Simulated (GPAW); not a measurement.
Set up this calculation in GPAW 26.7.0, as an ASE script.

- Task: equation of state
- Functional: revTPSS
- Potentials or basis: GPAW PAW data sets (gpaw-data 1.2.1)
- Cutoff: 800 eV
- Basis: pw
- k mesh: 5 × 5 × 5
- Occupations: fermi-dirac, width 0.05 eV
- Spin: collinear spin, ferromagnetic start
- Starting moments: [1.0, 0.0] μB
- Eigensolver: davidson
- Maxiter: 150
- Eos scales: [0.94, 0.96, 0.98, 1.0, 1.02, 1.04, 1.06]

The structure of CeSb lies in POSCAR:

```
CeSb
1.0
    0.0000000000      3.1995000000      3.1995000000
    3.1995000000      0.0000000000      3.1995000000
    3.1995000000      3.1995000000      0.0000000000
Ce Sb
1 1
Direct
    0.0000000000      0.0000000000      0.0000000000
    0.5000000000      0.5000000000      0.5000000000
```

The input as run:

run.py

```python
from ase.eos import EquationOfState
from ase.io import Trajectory, read
from ase.units import GPa
from gpaw import GPAW, PW

atoms = read('POSCAR')
atoms.set_initial_magnetic_moments([1.0, 0.0])

traj = Trajectory('eos.traj', 'w')
volumes, energies = [], []
for x in [0.94, 0.96, 0.98, 1.0, 1.02, 1.04, 1.06]:
    a = atoms.copy()
    a.set_cell(atoms.cell * x**(1 / 3), scale_atoms=True)
    calc = GPAW(mode=PW(800),
                xc='MGGA_X_REVTPSS+MGGA_C_REVTPSS',
                kpts={'size': (5, 5, 5), 'gamma': True},
                occupations={'name': 'fermi-dirac', 'width': 0.05},
                nbands=27,
                convergence={'density': 1e-05, 'energy': 1e-05},
                eigensolver='davidson',
                maxiter=150,
                txt=f'eos-{x:.2f}.txt')
    a.calc = calc
    energies.append(a.get_potential_energy(force_consistent=True))
    volumes.append(a.get_volume())
    p = -a.get_stress()[:3].mean() / GPa
    calc.write(f'eos-{x:.2f}.gpw')
    traj.write(a)
    print(f'{x:.2f} {volumes[-1]:10.4f} A^3 {energies[-1]:14.6f} eV {p:9.3f} GPa', flush=True)

v0, e0, B = EquationOfState(volumes, energies, eos='birchmurnaghan').fit()
print(f'V0 = {v0:.4f} A^3, E0 = {e0:.6f} eV, B0 = {B / GPa:.2f} GPa')
```

Potentials or basis: GPAW PAW data sets (gpaw-data 1.2.1), pw.

Launch:

```bash
$ OMP_NUM_THREADS=1 python run.py
```

It gave:

```json
{
  "Equilibrium volume": "31.27 Å³/atom (rough: see the caveat)",
  "Bulk modulus": "55 GPa (rough)"
}
```

Caveat: one-centre terms of the f shell are cut off; the magnetic or orbital state may not be the lowest; the PAW data sets were made with another functional, which shifts forces and pressure a little; without U or exact exchange the f levels are misplaced, which can shift volumes.

It took 10 min on 1 thread of Intel(R) Xeon(R) 6975P-C (Granite Rapids) (shared host), peak memory 4.7 GiB.
